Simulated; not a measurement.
MnRh:

```xyz
2
Lattice="3.0440 0.0000 0.0000 0.0000 3.0440 0.0000 0.0000 0.0000 3.0440" Properties=species:S:1:pos:R:3 pbc="T T T"
Rh    1.5220    1.5220    1.5220
Mn    0.0000    0.0000    0.0000
```

| Property | Result |
| --- | --- |
| Program | unnamed code |
| Task | single point |
| Functional | PBEsol |
| Potentials or basis | all-electron LAPW, scalar-relativistic |
| Cutoff | 277 eV (chosen from the basis error) |
| Basis error allowed | 0.001 eV/atom |
| k mesh | 9 × 9 × 9 |
| Occupations | fermi-dirac, width 0.05 eV |
| Spin | collinear spin, ferromagnetic start |
| Starting moments | [0.6, 4.0] μB |

On this cell: pressure -10.2 GPa; largest force zero by symmetry; net moment 4.08 μB per cell; site moments Rh +0.52; Mn +3.52 μB; band gap on the k mesh none (metal or under the smearing width).

The same run follows on a disturbed copy (atoms moved at random, drawn with an rms of 0.05 Å):

```
Rh Mn
1.0
     3.04400    0.00000    0.00000
     0.00000    3.04400    0.00000
     0.00000    0.00000    3.04400
Rh Mn
1 1
Cartesian
  1.5745 1.4887 1.5561
  -0.0133 -0.0475 0.0317
```

Task: What does the disturbed cell give?

Result: The energy (extrapolated to zero smearing) moves by +6.3 meV/atom; pressure -9.9 GPa; largest force 0.369 eV/Å; net moment 4.08 μB per cell; site moments Rh +0.52; Mn +3.51 μB; band gap on the k mesh none (metal or under the smearing width).

Forces on the atoms (eV/Å):
```
Rh  -0.360 -0.079 -0.013
Mn   0.360  0.079  0.013
```

Stress tensor (GPa, compression positive):
```
-10.08   0.07   0.01
  0.07  -9.84   0.00
  0.01   0.00  -9.83
```

Run times: of two timed runs behind this (PBEsol single point; inputs of 2 atoms), the shorter needed 7.4 s of wall time and the longer 86 s, on 2 threads of Intel Xeon 6975P-C (Granite Rapids). Launch command: `dft run input.yaml --threads 2 --pin off --max-ram 6144MiB --backend cpu --events-out ev --progress --plain --runs-dir out`. The hosts were shared, so the times are rough. The program was a development build.
